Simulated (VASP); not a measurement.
Crystal: Ca3PbO.

```
CELL_PARAMETERS angstrom
4.84700 0.00000 0.00000
0.00000 4.84700 0.00000
0.00000 0.00000 4.84700
ATOMIC_POSITIONS crystal
Pb 0.00000 0.00000 0.00000
Ca 0.50000 0.50000 0.00000
Ca 0.50000 0.00000 0.50000
Ca 0.00000 0.50000 0.50000
O 0.50000 0.50000 0.50000
```

```yaml
Program: VASP 6.6.1
Task: relaxation of cell and atoms
Functional: PBEsol
Potentials_or_basis: VASP PAW PBE potentials, release 64 (Pb_d, Ca_sv, O)
Cutoff: 600 eV
k_mesh: 6 × 6 × 6
Occupations: fermi-dirac, width 0.05 eV
Spin: no spin polarisation
```

At the start: pressure -1.4 GPa; volume 22.77 Å³/atom.

Problem. Where does the relaxation end?

Solution. Over 3 steps the energy falls by 2.7 meV/atom and the volume is 22.18 Å³/atom (-2.6 %); space group Pm-3m (No. 221, to 0.05 Å).

Step by step:
```
step  energy change (eV)  largest force (eV/Å)  pressure (GPa)  volume (Å³)
   1              0.0000                0.0000           -1.44       113.87
   2             -0.0134                0.0000            0.20       110.53
   3             -0.0137                0.0000           -0.01       110.90
```

Final structure:
```
Pb Ca O
1.0
     4.80447    0.00000    0.00000
     0.00000    4.80447    0.00000
     0.00000    0.00000    4.80447
Pb Ca O
1 3 1
Direct
  0.00000 0.00000 0.00000
  0.50000 0.50000 0.00000
  0.50000 0.00000 0.50000
  0.00000 0.50000 0.50000
  0.50000 0.50000 0.50000
```

Caveat: the PAW data sets were made with another functional, which shifts forces and pressure a little.

Timing: the PBEsol cell relaxation behind this (5 atoms in its input) took 2.7 min on one MPI rank of Intel Xeon 6975P-C (Granite Rapids). The command was `mpirun -np 1 vasp_std > vasp.out`. The host was shared with other jobs, which can slow a run.
